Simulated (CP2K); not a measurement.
## InTe under changes of volume

One of the cells (29.218 Å³/atom); the others are scaled copies at fixed shape and fractional positions:

```
Te In
1.0
     4.35578    0.00000    0.00000
     2.17789    3.77221    0.00000
     2.17789    1.25740    3.55648
Te In
1 1
Direct
  0.50000 0.50000 0.50000
  0.00000 0.00000 0.00000
```

- Program: CP2K 2026.2
- Functional: PBEsol
- Potentials or basis: POTENTIAL_UZH Te GTH-PBE-q6, In GTH-PBE-q13; TZVP-MOLOPT-PBE-GTH basis
- Density cutoff: 6123 eV
- k mesh: 8 × 8 × 8
- Occupations: fermi-dirac, width 0.05 eV
- Spin: no spin polarisation

| volume (Å³/atom) | energy over the lowest point (meV/atom) | pressure (GPa) |
| --- | --- | --- |
| 27.465 | 32.85 | 4.8 |
| 28.049 | 17.85 | 3.4 |
| 28.634 | ? | ? |
| 29.218 | 1.98 | 1.1 |
| 29.802 | 0.00 | 0.1 |
| 30.387 | 1.40 | -0.8 |
| 30.971 | 5.83 | -1.6 |

Task: What does the run at 28.634 Å³/atom give?

Result: Energy over the lowest point 7.75 meV/atom; pressure 2.2 GPa.

Worked out: A Birch-Murnaghan fit of order 3 (a polynomial in V^(-2/3)) to the other rows has its minimum at 29.84 Å³/atom with B0 = V·E''(V) = 47 GPa and B' = 5.3. It gives 7.75 meV/atom at 28.634 Å³/atom, against the run's 7.75, and -dE/dV = 2.2 GPa, against 2.2.

Energies are extrapolated to zero smearing.

Caveats: the potentials were made for another functional, which shifts forces and pressure; the basis of atomic orbitals isn't converged, which shifts pressures, moduli and gaps.

Cost: 7 timed runs behind this (PBEsol single point; inputs of 2 atoms) took 45 to 55 s of wall time each (median 54 s), on one thread of Arm Neoverse V2. Launch command: `OMP_NUM_THREADS=1 cp2k.psmp -i inte_eos.inp -o inte_eos.out`. The hosts were shared, so the times are rough.
